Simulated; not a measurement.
AgPd (P-6m2), axial (c/a) deformation path

Theory: DFT PBEsol, scalar-relativistic, plane waves, PAW. Cutoff 420 eV, Γ-centred 21×21×12 k-points, Gaussian smearing of 0.15 eV. No spin polarisation. Energies are free energies at this smearing, counted from the undisturbed cell; pressure is positive in compression.

The undisturbed cell (as given, not relaxed at this level; it stands at -4.9 GPa, and it needn't be the usual structure):

```
CELL_PARAMETERS angstrom
2.81408 0.00000 0.00000
-1.40704 2.43707 0.00000
0.00000 0.00000 4.67899
ATOMIC_POSITIONS crystal
Ag 0.00000 0.00000 0.50000
Pd 0.66667 0.33333 0.00000
```

At fixed volume and fractional coordinates, lengths along (0.000, 0.000, 1.000) are scaled against those across it; ρ is that ratio over its starting value. The cell is metallic on the mesh throughout.

```
    ρ  ΔE (meV/atom) pressure (GPa)
0.850          106.8            -1.0
0.920           29.6            -3.8
1.000            0.0            -4.9
1.100           45.1            -3.1
1.200          170.5             1.9
```

Run times: 5 of the runs behind this (PBEsol single point; inputs of 2 atoms) took 8.2 to 9.3 s of wall time each (median 8.7 s), on one thread (processor not recorded). Launch command: `dft run input.yaml --threads 1 --pin off --max-ram 1228MiB --backend cpu --events-out ev --progress --plain --runs-dir out`. The program was a development build.
